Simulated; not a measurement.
# ZrAsRu: properties at the relaxed cell

An exercise on one series of results from a longer session: the logs are not shown, and one member is left open.

Program: an electronic-structure code. Level of theory: DFT PBE, scalar-relativistic, plane waves, PAW. These are calculated values, not measurements.

## The starting structure

The structure is hexagonal, space group P-62m (No. 189). The conventional cell has a = 6.624 Å, b = 6.624 Å, c = 3.934 Å, α = 90.00°, β = 90.00°, γ = 120.00°. Zr (site symmetry m2m) has 5 As at 2.77 to 2.80 Å and 6 Ru at 2.98 to 3.11 Å as nearest neighbours. As (site symmetry -62m) is surrounded by 6 Ru at 2.54 Å and 3 Zr at 2.77 Å. As (site symmetry -6) has 3 Ru at 2.56 Å and 6 Zr at 2.80 Å as nearest neighbours. Around Ru (site symmetry m2m) lie 4 As at 2.54 to 2.56 Å and 2 Ru at 2.80 Å.

Coordinates:

```
CELL_PARAMETERS angstrom
6.62435 0.00000 0.00000
-3.31218 5.73686 0.00000
0.00000 0.00000 3.93376
ATOMIC_POSITIONS crystal
Zr 0.41767 0.41767 0.50000
Zr 0.58233 0.00000 0.50000
Zr 0.00000 0.58233 0.50000
As 0.00000 0.00000 0.50000
As 0.66667 0.33333 0.00000
As 0.33333 0.66667 0.00000
Ru 0.00000 0.24375 0.00000
Ru 0.24375 0.00000 0.00000
Ru 0.75625 0.75625 0.00000
```

It goes back to an entry of the Materials Project, which need not be the stable form.

It is the result of an earlier relaxation at this level (volume 16.61 Å³/atom; gap on the mesh: none (metal)).

Set-up of the first run:

input.yaml

```yaml
crystal:
  lattice:
    - [6.6243510776, 0.0, 0.0]
    - [-3.3121755388, 5.7368563168, 0.0]
    - [0.0, 0.0, 3.9337644019]
  atoms:
    - { symbol: Zr, position: [0.417666726, 0.417666726, 0.5] }
    - { symbol: Zr, position: [0.582333274, 0.0, 0.5] }
    - { symbol: Zr, position: [0.0, 0.582333274, 0.5] }
    - { symbol: As, position: [0.0, 0.0, 0.5] }
    - { symbol: As, position: [0.6666666667, 0.3333333333, 0.0] }
    - { symbol: As, position: [0.3333333333, 0.6666666667, 0.0] }
    - { symbol: Ru, position: [0.0, 0.243746262, 0.0] }
    - { symbol: Ru, position: [0.243746262, 0.0, 0.0] }
    - { symbol: Ru, position: [0.756253738, 0.756253738, 0.0] }
basis:
  ecutwfc: 420
kpoints:
  mp_grid: { grid: [6, 6, 10] }
hamiltonian:
  xc: pbesol
scf:
  occupations: { method: gaussian, width: 0.1 }
output:
  forces: true
  stress: true
  eigenvalues: true
relax:
  adjacent_minimum: "off"
  f_tol: 0.005
  max_steps: 50
  cell: { stress_tol: 0.05 }
```

Command:

```bash
$ dft run input.yaml --threads 4 --pin off --max-ram 10240MiB --backend cpu --events-out ev --progress --plain --runs-dir out
```

Steps of the session up to this table: The cell under PBEsol; Relaxing with PBE+D3(BJ); The cell under LDA; The cell under r2SCAN.

One of the session's tables, all rows but one given; the rest of the session is left out.

It belongs to the step «One structure, several functionals». 

```
functional  a (Å)  b (Å)  c (Å)  volume (Å³/atom)
       PBE  6.624  6.624  3.934             16.61
    PBEsol  6.549  6.549  3.893             16.07
PBE+D3(BJ)  6.556  6.556  3.892             16.09
       LDA  6.508  6.508  3.866             15.76
    r2SCAN      ?      ?      ?                 ?
```

Estimate the missing values for r2SCAN.

The run gave: a (Å): 6.590; b (Å): 6.590; c (Å): 3.926; volume (Å³/atom): 16.41. In the column «a (Å)» it lies between PBE+D3(BJ) (6.556) and PBE (6.624).

Wall-clock times with 9 atoms in the input, where recorded: PBE cell relaxation, 1.7 min; LDA cell relaxation, 1.7 min; PBE+D3(BJ) cell relaxation, 1.7 min; PBEsol cell relaxation, 1.7 min; r2SCAN cell relaxation, 3.1 min. They ran on 4 threads of Arm Neoverse V1. This isn't a like-for-like benchmark. The hosts were shared, so the times are rough. The program was a development build.
